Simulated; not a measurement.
Ca₂Cu₆P₅

Method: PBE, scalar-relativistic; no spin polarisation; PAW, 420 eV, Γ-centred 8×8×8 mesh, 0.05 eV Gaussian smearing. The datasets are the program's generated set soft_2.

```xyz
13
Lattice="-2.0087 2.0087 12.3239 2.0087 -2.0087 12.3239 2.0087 2.0087 -12.3239" Properties=species:S:1:pos:R:3 pbc="T T T"
Ca    0.0000    0.0000   15.9952
Ca    0.0000    0.0000    8.6527
Cu    0.0000    2.0087    6.1620
Cu    0.0000    2.0087   10.9999
Cu    2.0087    0.0000   10.9999
Cu    2.0087    0.0000    1.3241
Cu    0.0000    2.0087    1.3241
Cu    2.0087    0.0000    6.1620
P     0.0000    0.0000   19.7784
P     0.0000    0.0000   12.3239
P     0.0000    0.0000    4.8694
P     0.0000    0.0000   22.0455
P     0.0000    0.0000    2.6023
```

The chain of runs began from a structure of the Materials Project database, expanded in volume; all values here are this work's own. Such entries can be computed or ordered models and not known phases.

The cell has space group I4/mmm (read at 0.01 Å). In it the stress is -0.02, -0.02, -0.01, 0.00, 0.00, 0.00 GPa and the largest force component 0.009 eV/Å. Each change below starts from this cell, without further relaxation. Stress is in GPa, positive in compression, in the order xx, yy, zz, yz, xz, xy; energies are counted from the cell above and are free energies with the smearing's entropy, which match forces and stress in a metal.

**Question.** What happens when atom 12 (P) is moved by 0.02 Å along y?

**Answer.** The energy changes by 1.2 meV per cell, and the force on it along the shift is -0.120 eV/Å (−F/u = 6.01 eV/Å²). Stress: -0.02, -0.01, -0.01, 0.03, 0.00, 0.00.
```tsv
atom	Fx (eV/Å)	Fy	Fz
Ca1	0.000	0.000	0.007
Ca2	0.000	0.036	-0.008
Cu3	0.000	0.003	0.000
Cu4	0.000	-0.014	-0.009
Cu5	0.000	0.077	-0.006
Cu6	0.000	-0.001	0.008
Cu7	0.000	0.001	0.008
Cu8	0.000	-0.006	0.000
P9	0.000	0.009	0.000
P10	0.000	0.012	0.000
P11	0.000	0.002	0.000
P12	0.000	-0.120	0.007
P13	0.000	0.001	-0.009
```

**Question.** What happens when atom 9 (P) is moved by 0.05 Å along y?

**Answer.** The energy changes by 6.8 meV per cell, and the force on it along the shift is -0.274 eV/Å (−F/u = 5.48 eV/Å²). Stress: -0.02, 0.02, 0.01, -0.09, 0.00, 0.00.
```
atom  Fx (eV/Å)      Fy      Fz
 Ca1      0.000   0.004   0.007
 Ca2      0.000   0.067  -0.005
 Cu3      0.000  -0.030   0.001
 Cu4      0.000   0.005  -0.008
 Cu5      0.000  -0.016  -0.008
 Cu6      0.000   0.001   0.008
 Cu7      0.000  -0.001   0.009
 Cu8      0.000   0.192  -0.016
  P9      0.000  -0.274   0.012
 P10      0.000   0.011   0.000
 P11      0.000   0.014   0.002
 P12      0.000   0.024   0.007
 P13      0.000   0.004  -0.010
```

**Question.** A single strain component, atoms carried along, gave the stress -0.64, -0.64, -1.63, 0.00, 0.00, 0.00. Which component, and about how large?

**Answer.** An engineering strain of 1 % in zz; the energy changes by 10.4 meV per cell.

**Question.** What stress follows from an engineering strain of -2 % in zz, atoms carried along?

**Answer.** 1.33, 1.33, 3.77, 0.00, 0.00, 0.00 GPa; the energy changes by 45.4 meV per cell.
| atom | Fx (eV/Å) | Fy | Fz |
| --- | --- | --- | --- |
| Ca1 | 0.000 | 0.000 | -0.001 |
| Ca2 | 0.000 | 0.000 | 0.001 |
| Cu3 | 0.000 | 0.000 | 0.000 |
| Cu4 | 0.000 | 0.000 | -0.042 |
| Cu5 | 0.000 | 0.000 | -0.042 |
| Cu6 | 0.000 | 0.000 | 0.042 |
| Cu7 | 0.000 | 0.000 | 0.042 |
| Cu8 | 0.000 | 0.000 | 0.000 |
| P9 | 0.000 | 0.000 | -0.160 |
| P10 | 0.000 | 0.000 | 0.000 |
| P11 | 0.000 | 0.000 | 0.160 |
| P12 | 0.000 | 0.000 | 0.184 |
| P13 | 0.000 | 0.000 | -0.184 |
The change of the stress over the strain gives a clamped-atom stiffness of about 189 GPa for this component, a secant value that lies under the elastic constant in tension and over it in compression, by several per cent for each per cent of strain.
In a harmonic crystal the energy would rise by V(½Cε² − σ₀ε), with σ₀ the stress of the unstrained cell, = 46.7 meV, which matches.

**Question.** All atoms and the cell are disturbed at random:
```
CELL_PARAMETERS angstrom
-1.99057 1.94305 12.16379
2.08618 -2.07032 12.20011
1.95611 2.03586 -12.18453
ATOMIC_POSITIONS crystal
Ca 0.63070 0.70305 0.04032
Ca 0.33649 0.32237 0.95617
Cu 0.74396 0.25290 0.50002
Cu 0.95002 0.41511 0.47282
Cu 0.48627 0.96561 0.56170
Cu 0.10003 0.51212 0.49786
Cu 0.56428 0.05681 0.50416
Cu 0.20603 0.75520 0.46995
P 0.80292 0.82126 0.00714
P 0.50304 0.47746 0.98753
P 0.16556 0.21662 0.99430
P 0.89993 0.92415 0.02687
P 0.11076 0.07735 0.98116
```
Give the energy change, the stress and the forces.

**Answer.** 1039.2 meV per cell; stress 2.84, 5.27, 5.19, -0.15, 0.10, 0.54 GPa.
| atom | Fx (eV/Å) | Fy | Fz |
| --- | --- | --- | --- |
| Ca1 | -1.179 | 0.310 | 0.734 |
| Ca2 | 0.908 | 0.308 | -0.227 |
| Cu3 | 0.090 | -0.458 | 0.205 |
| Cu4 | 1.460 | 0.070 | 0.595 |
| Cu5 | -0.999 | -1.044 | 0.550 |
| Cu6 | 0.450 | -0.423 | -0.683 |
| Cu7 | 0.221 | 0.130 | -0.916 |
| Cu8 | 0.136 | 0.318 | 0.322 |
| P9 | -0.349 | -0.396 | -1.415 |
| P10 | 0.945 | 0.065 | 1.018 |
| P11 | -0.013 | 0.583 | 0.927 |
| P12 | -1.796 | 0.940 | -1.024 |
| P13 | 0.127 | -0.404 | -0.087 |

The cell is a metal with an odd number of electrons, and spin polarisation wasn't tried.

Cost: 6 timed runs behind this (PBE single point; inputs of 13 atoms) took 5.3 to 43 s of wall time each (median 31 s), on 8 threads of Intel Xeon 6975P-C (Granite Rapids). Launch command: `dft run input.yaml --threads 8 --pin off --max-ram 14336MiB --backend cpu --events-out ev --progress --plain --runs-dir out`. The hosts were shared with other jobs. The program was a development build.
